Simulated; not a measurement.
LiMoN2: tuning threads

Input of the first run (threads 56); the others differ in this setting and in those tied to it:

Contents of input.yaml:

```yaml
crystal:
  lattice:
    - [1.445690485, 0.8346697907, 5.2989940187]
    - [-1.445690485, 0.8346697907, 5.2989940187]
    - [0.0, -1.6693395813, 5.2989940187]
  atoms:
    - { symbol: Mo, position: [0.58592323, 0.58592323, 0.58592323] }
    - { symbol: "N", position: [0.99655408, 0.99655408, 0.99655408] }
    - { symbol: "N", position: [0.84262502, 0.84262502, 0.84262502] }
    - { symbol: Li, position: [0.41359667, 0.41359667, 0.41359667] }
kpoints:
  mp_grid: { grid: [11, 11, 11] }
scf:
  occupations: { method: fermi_dirac, width: 0.05 }
hamiltonian:
  xc: pbe
  pseudopotentials: { kind: all_electron, lapw: { basis_error: 0.002 } }
output:
  forces: true
  stress: true
  eigenvalues: true
```

Potentials or basis: all-electron LAPW, scalar-relativistic.

The run is started by

```bash
$ dft run input.yaml --threads 56 --pin off --max-ram 65536MiB --backend cpu --events-out ev --progress --plain --runs-dir out
```

The cell comes from a database or a generator and needn't be the stable form of this composition.

Hardware: Arm Neoverse N1.

Q: The values tried are 56, 32, 16, 8, 4, 2, 1. Which gives the shortest run?

A: Fastest here: 56 (7 s); slowest of those that converged: 1 (210 s). These are single runs, one after another on one machine, so differences under about a fifth mean little.

```
threads  energy less the last converged row (meV/atom)  SCF cycles  wall time (s)  peak memory (GiB)
     56                                           0.00          12              7                1.5
     32                                           0.00          12            8.7                1.1
     16                                           0.00          12             15                0.9
      8                                           0.00          12             28               0.77
      4                                           0.00          12             53               0.69
      2                                           0.00          12            100               0.66
      1                                           0.00          12            210               0.66
```
